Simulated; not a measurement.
**NbRh: the effect of functional**

The system is NbRh.

```
Rh Nb
1.0
     2.82293    0.00000    0.00000
     0.00000    2.82293    0.00000
     0.00000    0.00000    3.78344
Rh Nb
1 1
Cartesian
  1.4115 1.4115 1.8917
  0.0000 0.0000 0.0000
```

The cell isn't the ideal one: volume scaled by 0.98.

Alike in all runs:

| Item | Value |
| --- | --- |
| Program | unnamed code |
| Task | single point |
| Potentials or basis | all-electron LAPW, scalar-relativistic |
| Basis error allowed | 0.001 eV/atom |
| k mesh | 9 × 9 × 7 |
| Occupations | fermi-dirac, width 0.05 eV |
| Spin | no spin polarisation |

Question: One run gave: pressure 9.0 GPa. Which functional did it use?
A. r2SCAN
B. LDA
C. PBEsol

Answer: A.

```tsv
functional	cutoff	pressure (GPa)
LDA	250 eV (chosen from the basis error)	-1.1
PBEsol	251 eV (chosen from the basis error)	4.0
r2SCAN	251 eV (chosen from the basis error)	9.0
```

Time and hardware: 3 timed runs behind this (inputs of 2 atoms) needed 17 to 23 s of wall time each, on one thread of AMD EPYC 7R43 (Zen 3). The hosts were shared with other jobs. The program was a development build.
